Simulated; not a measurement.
**SnO2: do the settings matter for the field gradients?**

Cell: a computed structure from the Materials Project (it need not be an observed phase), atoms as given.

```cif
data_SnO2
_symmetry_space_group_name_H-M 'I4/m'
_symmetry_Int_Tables_number 87
_cell_length_a 10.7466
_cell_length_b 10.7466
_cell_length_c 3.2325
_cell_angle_alpha 90.000
_cell_angle_beta 90.000
_cell_angle_gamma 90.000
loop_
_atom_site_label
_atom_site_type_symbol
_atom_site_symmetry_multiplicity
_atom_site_Wyckoff_symbol
_atom_site_fract_x
_atom_site_fract_y
_atom_site_fract_z
Sn Sn 8 h 0.1689 0.3511 0.0000
O5 O 8 h 0.9570 0.6610 0.5000
O9 O 8 h 0.7944 0.8451 0.0000
```

One atom of each set is listed; the run and its k-mesh use a cell of 12 atoms with edges of 7.77, 7.77, 7.77 Å.

Reference run. Computed with an electronic-structure code: DFT, PBE, plane waves and PAW (field gradients read without the response of the frozen cores, which leaves them typically 4 to 6 % off), scalar-relativistic, 420 eV cutoff, Γ-centred 8×8×8 k-points, Fermi–Dirac smearing 0.02 eV.

Task: The input is changed as follows: `hamiltonian.xc`: pbe → lda. What happens to V_zz (10²¹ V/m²) and η?

Result: 

| site | V_zz reference | η reference | V_zz changed | η changed |
| --- | --- | --- | --- | --- |
| Sn | 6.88 | 0.41 | 6.87 | 0.41 |
| O5 | -11.55 | 0.15 | -11.51 | 0.14 |
| O9 | -6.16 | 0.07 | -6.37 | 0.07 |

The largest change of V_zz is on O9, from -6.16 to -6.37. In per cent, |V_zz| changes by 0 on Sn, 0 to +3 on O (all sites that start above 0.5). At these positions the changed run has forces up to 0.9 eV/Å, so its atoms aren't at their own equilibrium. Its pressure is -8 GPa, against 0 GPa in the reference run. SCF iterations: 7 and 8. New warnings: pseudo functional mismatch.

On the reference run: The largest force is 0.3 eV/Å, so the atoms aren't at the calculated equilibrium and relaxing them would move these values. Without spin–orbit coupling (the program notes it for Sn) the gradients can shift by some per cent, and by up to a factor of two, as the program warns.

Timing: of two timed runs behind this (inputs of 12 atoms), the shorter needed 37 s of wall time and the longer 39 s, on one thread of AMD EPYC 9R14 (Zen 4). Launch command: `dft run input.yaml --threads 1 --pin off --max-ram 3072MiB --backend cpu --events-out ev --progress --plain --runs-dir out`. The hosts were shared with other jobs. The program was a development build.
